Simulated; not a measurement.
CaB₂H₁₀O₉: Field gradients at the nuclei

The cell is a COD entry, its atoms then relaxed with PBE in this cell.

```
CELL_PARAMETERS angstrom
6.52500 0.00000 0.00000
2.23598 7.51960 0.00000
2.99328 2.17353 7.23294
ATOMIC_POSITIONS crystal
Ca 0.40444 0.99777 0.76510
Ca 0.59556 0.00223 0.23490
B 0.37650 0.67918 0.15790
B 0.62350 0.32082 0.84210
B 0.15059 0.00189 0.20734
B 0.84941 0.99811 0.79266
H 0.10141 0.07500 0.55795
H 0.89859 0.92500 0.44205
H 0.99311 0.17695 0.00726
H 0.00689 0.82305 0.99274
H 0.90947 0.76992 0.70077
H 0.09053 0.23008 0.29923
H 0.32382 0.60116 0.96023
H 0.67618 0.39884 0.03977
H 0.34996 0.74984 0.57710
H 0.65004 0.25016 0.42290
H 0.58843 0.67393 0.60429
H 0.41157 0.32607 0.39571
H 0.29041 0.30608 0.95222
H 0.70959 0.69392 0.04778
H 0.87592 0.47998 0.69430
H 0.12408 0.52002 0.30570
H 0.19203 0.56844 0.52423
H 0.80797 0.43156 0.47577
H 0.23452 0.50758 0.72658
H 0.76548 0.49242 0.27342
O 0.34772 0.85415 0.19436
O 0.65228 0.14585 0.80564
O 0.06806 0.05834 0.69083
O 0.93194 0.94166 0.30917
O 0.14614 0.11847 0.01565
O 0.85386 0.88153 0.98435
O 0.19794 0.11223 0.30257
O 0.80206 0.88777 0.69743
O 0.29488 0.71625 0.99646
O 0.70512 0.28375 0.00354
O 0.26097 0.53449 0.31948
O 0.73903 0.46551 0.68052
O 0.38099 0.40598 0.88022
O 0.61901 0.59402 0.11978
O 0.48864 0.79199 0.55638
O 0.51136 0.20801 0.44362
O 0.13423 0.58971 0.64958
O 0.86577 0.41029 0.35042
```

Sites (sets of like atoms) are named by element and the number of their first atom in this list.

Method: Kohn–Sham DFT, PBE, plane waves and PAW, scalar-relativistic, 420 eV cutoff, Γ-centred 4×4×4 k-points, Fermi–Dirac smearing 0.02 eV.

V_zz is the principal component of the electric field gradient with the largest magnitude, η = (V_xx − V_yy)/V_zz and C_Q = eQV_zz/h. Directions are in the Cartesian axes of the cell vectors above, for the atom listed; none is given where the gradient is under 0.02 or η is above 0.95.

| site | first atom | first shell | V_zz (10²¹ V/m²) | η | direction of V_zz (x, y, z) |
| --- | --- | --- | --- | --- | --- |
| Ca | 1 | 7 O at 2.36–2.56 Å | -2.51 | 0.57 | 0.97 0.06 -0.25 |
| B3 | 3 | 4 O at 1.45–1.50 Å | -0.28 | 0.72 | 0.16 0.96 0.25 |
| B5 | 5 | 4 O at 1.47–1.50 Å | -0.25 | 0.88 | -0.63 0.73 0.27 |
| H7 | 7 | 1 O at 0.99 Å; also 1 O at 1.87 Å | 3.44 | 0.10 | 0.14 0.15 0.98 |
| H9 | 9 | 1 O at 0.99 Å; also 1 O at 1.83 Å | 3.26 | 0.09 | 0.90 -0.43 0.06 |
| H11 | 11 | 1 O at 0.99 Å; also 1 O at 1.77 Å | 3.34 | 0.09 | -0.44 0.90 -0.04 |
| H13 | 13 | 1 O at 1.00 Å; also 1 O at 1.77 Å | 3.01 | 0.09 | 0.18 0.95 0.27 |
| H15 | 15 | 1 O at 0.99 Å; also 1 O at 1.94 Å | 3.43 | 0.11 | 0.96 0.25 -0.14 |
| H17 | 17 | 1 O at 1.01 Å; also 1 O at 1.68 Å | 2.62 | 0.15 | -0.56 0.76 -0.33 |
| H19 | 19 | 1 O at 0.99 Å; also 1 O at 1.79 Å | 3.17 | 0.10 | 0.60 0.58 -0.55 |
| H21 | 21 | 1 O at 0.98 Å; also 1 O at 1.97 Å | 3.61 | 0.08 | 0.99 0.14 0.10 |
| H23 | 23 | 1 O at 1.01 Å; also 1 O at 1.66 Å | 2.66 | 0.11 | 0.04 0.43 0.90 |
| H25 | 25 | 1 O at 1.00 Å; also 1 O at 1.68 Å | 2.78 | 0.09 | 0.68 -0.47 0.56 |
| O27 | 27 | 2 B at 1.45–1.47 Å, angle 129°; also 2 Ca at 2.41–3.16 Å | 9.71 | 0.60 | -0.21 0.97 0.13 |
| O29 | 29 | 1 H at 0.99 Å, 1 B at 1.47 Å, angle 110°; also 1 Ca at 2.36 Å | 11.41 | 0.91 | -0.21 0.07 0.98 |
| O31 | 31 | 1 H at 0.99 Å, 1 B at 1.50 Å, angle 113°; also 1 H at 1.79 Å, 1 Ca at 2.42 Å | 10.81 | 0.79 | 0.79 -0.46 0.40 |
| O33 | 33 | 1 H at 0.99 Å, 1 B at 1.50 Å, angle 110°; also 1 H at 1.87 Å, 1 Ca at 2.41 Å | 10.50 | 0.83 | -0.16 0.97 0.16 |
| O35 | 35 | 1 H at 1.00 Å, 1 B at 1.50 Å, angle 111°; also 1 H at 1.83 Å, 1 Ca at 2.41 Å | 10.14 | 0.90 | 0.39 0.77 0.51 |
| O37 | 37 | 1 H at 0.98 Å, 1 B at 1.50 Å; also 2 H at 1.66–1.68 Å | 11.05 | 0.87 | 0.94 0.28 -0.17 |
| O39 | 39 | 1 H at 0.99 Å, 1 B at 1.49 Å; also 2 H at 1.68–1.77 Å | 10.01 | 0.89 | 0.82 0.29 -0.49 |
| O41 | 41 | 2 H at 0.99–1.01 Å, angle 104°; also 2 Ca at 2.50–2.56 Å | -12.08 | 0.84 | 0.02 0.42 0.91 |
| O43 | 43 | 2 H at 1.00–1.01 Å, angle 110°; also 3 H at 1.77–1.97 Å | -10.46 | 0.98 | – |

At H7, H9, H11, H13, H15 and H17 and others V_zz points along its bond to O (within 3°) in each case. At O27 V_zz runs parallel to the line that joins its two neighbours (within 2°).

The lattice is static: at room temperature water may turn and average the couplings of its hydrogen. The entry's hydrogen positions were far off; the other atoms hardly move on relaxation. Where η is near 1 the sign of V_zz means little.

The relaxation (11 steps) took 27 min of wall time (27 min of CPU time) and 1.5 GiB at its peak, on 1 thread of Arm Neoverse N1 (aarch64; 56 cores open to the job, memory cap 3.0 GiB, no GPU), a shared host with a load of 0.9 a core.
